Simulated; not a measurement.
## CuPt: the effect of functional

CuPt:

```
Pt Cu
1.0
     1.36230    0.78652    4.24445
    -1.36230    0.78652    4.24445
     0.00000   -1.57305    4.24445
Pt Cu
1 1
Direct
  0.50000 0.50000 0.50000
  0.00000 0.00000 0.00000
```

The cell comes from a database or a generator and needn't be the stable form of this composition.

Alike in all runs:

```yaml
Program: an electronic-structure code
Task: equation of state
Potentials_or_basis: built-in PAW
k_mesh: 11 × 11 × 11
Occupations: fermi-dirac, width 0.05 eV
Spin: no spin polarisation
```

Task: One run gave: V0 of scaled cells 13.40 Å³/atom; B0 229 GPa. Which functional did it use?
A. r2SCAN
B. PBEsol
C. LDA

Result: B.

```tsv
functional	cutoff	V0 of scaled cells (Å³/atom)	B0 (GPa)
LDA	420 eV	13.07	249
PBEsol	420 eV	13.40	229
r2SCAN	500 eV	13.62	217
```

Caveats: the cell was scaled at fixed shape and fractional positions, which overstates the stiffness of a crystal with free parameters, most of all of layers and chains; the PAW data sets come from PBE, with cores solved anew for the run's functional, which leaves a small shift of forces and pressure.

Not every run made on this cell is shown here.

Wall time of the runs with 2 atoms in the input: LDA equation of state, 44 s; PBEsol equation of state, 45 s; r2SCAN equation of state, 1.8 min. They ran on one thread of Intel Xeon at 2.3 GHz. Each time covers all that its run computed. The hosts were shared with other jobs. The program was a development build.
